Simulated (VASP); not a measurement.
# Optical spectrum of independent particles by functional: iodides

VASP 6.6.1; each system has one starting cell and one k mesh. ENCUT: 230 to 340 eV.

LDA runs on LDA potentials, the others on PBE ones.

ε at zero frequency, electronic:

| System | Space group | k mesh | LDA | PBE | PBEsol | TB-mBJ | r2SCAN |
|---|---|---|---|---|---|---|---|
| MgI₂ | P-3m1 | 6 × 6 × 4 | 5.16 | 4.95 | 5.06 | 4.09 | 4.38 |
| KI | Cmcm | 8 × 8 × 4 | 3.20 | 3.06 | 3.11 | 2.50 | 2.83 |
| CuI | Cmcm | 6 × 6 × 8 | 6.18 | 5.85 | 6.06 | 4.49 | 5.17 |
| CsSnI₃ | Pm-3m | 8 × 8 × 8 | 20.43 | 17.24 | 22.19 | 8.28 | 12.13 |
| PbI₂ | P-3m1 | 8 × 8 × 6 | 7.50 | 7.05 | 7.28 | 5.61 | 6.24 |

LDA above PBE for every system; PBEsol above PBE for every system; TB-mBJ below PBE for every system; r2SCAN below PBE for every system.

Direct gap on the mesh (eV):

| System | Space group | k mesh | LDA | PBE | PBEsol | TB-mBJ | r2SCAN |
|---|---|---|---|---|---|---|---|
| MgI₂ | P-3m1 | 6 × 6 × 4 | 3.38 | 3.63 | 3.51 | 4.87 | 4.44 |
| KI | Cmcm | 8 × 8 × 4 | 3.40 | 3.74 | 3.61 | 5.78 | 4.38 |
| CuI | Cmcm | 6 × 6 × 8 | 0.89 | 1.03 | 0.94 | 1.92 | 1.40 |
| CsSnI₃ | Pm-3m | 8 × 8 × 8 | 0.27 | 0.31 | 0.26 | 0.62 | 0.42 |
| PbI₂ | P-3m1 | 8 × 8 × 6 | 2.03 | 2.21 | 2.11 | 2.98 | 2.61 |

LDA below PBE for every system; PBEsol below PBE for every system; TB-mBJ above PBE for every system; r2SCAN above PBE for every system.

Limits: Spin-orbit coupling is left out, which matters most with heavy elements; the pull between electron and hole is left out; ε is a mean over the tensor's diagonal, which can differ by direction outside cubic crystals; the onset follows the functional's gap, which semilocal functionals make too small; the meshes are coarse for spectra: peaks stand apart that denser ones merge, and ε at zero frequency can come out too high, most of all with small gaps; not each row is the stable structure of its compound or element.

## Input for MgI₂ under PBE

INCAR:
```
PREC     = Accurate       # precision mode
ENCUT    = 230            # plane-wave cutoff, eV
ISMEAR   = 0              # smearing method
SIGMA    = 0.02           # smearing width, eV
EDIFF    = 1E-7           # SCF threshold, eV
LASPH    = True           # aspherical terms in the spheres
KPAR     = 4            
LWAVE    = True           # write WAVECAR
LCHARG   = False          # write CHGCAR
LOPTICS  = True           # frequency-dependent dielectric function
ALGO     = Normal         # electronic algorithm
NBANDS   = 28             # bands
NEDOS    = 2000           # points of the DOS
CSHIFT   = 0.1          
GGA      = PE             # functional
```

KPOINTS:
```
k-points
0
Gamma
  6 6 4
```

POSCAR:
```
MgI2
1.0
    4.1400000000      0.0000000000      0.0000000000
   -2.0700000000      3.5853451717      0.0000000000
    0.0000000000      0.0000000000      6.8800000000
I Mg
2 1
Direct
    0.6666666667      0.3333333333      0.7500000000
    0.3333333333      0.6666666667      0.2500000000
    0.0000000000      0.0000000000      0.0000000000
```

Commands:
```
cat potpaw_PBE.64/I/POTCAR potpaw_PBE.64/Mg/POTCAR > POTCAR
mpirun -np 4 vasp_std > vasp.out
```

Timing: 25 timed runs behind this (inputs of 3 to 5 atoms) took 3.1 s to 3.9 min of wall time each (median 30 s), on 4 MPI ranks of AMD EPYC 9R45 (Zen 5) or Intel Xeon 6975P-C (Granite Rapids). The hosts were shared with other jobs, which can slow a run.
